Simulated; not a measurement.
Space group P6_3/mmc (No. 194). a = 3.859 Å, b = 3.859 Å, c = 7.286 Å, α = 90.00°, β = 90.00°, γ = 120.00°
```csv
atom,site,symmetry,x,y,z
Pt,2c,-6m2,0.3333,0.6667,0.2500
Pb,2a,-3m.,0.0000,0.0000,0.0000
```

Equation of state of this PtPb structure (not necessarily the ground state), with shape and atoms relaxed at each volume where symmetry leaves them free. It has no gap at any of these volumes. Theory: DFT PBE, scalar-relativistic, plane waves, PAW.

Plane waves to 420 eV, a k mesh through Γ of 12×12×6 on the computed 4-atom cell and Gaussian smearing (0.10 eV); no spin polarisation.

| V (Å³/atom) | E − E(largest V) (meV/atom) | P (GPa) |
| --- | --- | --- |
| 20.677 | 48.54 | 11.31 |
| 21.382 | 5.72 | 8.09 |
| 22.087 | -22.45 | 4.85 |
| 22.792 | -37.94 | 2.30 |
| 23.496 | -42.95 | 0.01 |
| 24.201 | -38.76 | -1.92 |
| 24.906 | -26.74 | -3.60 |
| 25.846 | 0.00 | -5.50 |

Q: Fit a third-order Birch–Murnaghan equation to E(V).

A: V0 = 23.51 Å³/atom, B0 = 69 GPa, B0' = 4.1.

Spin-orbit coupling is left out, which matters for the bands of heavy elements.

Cost: 8 runs of about 5.7 core-minutes in all, on Intel Xeon Platinum 8488C (Sapphire Rapids) (shared hosts).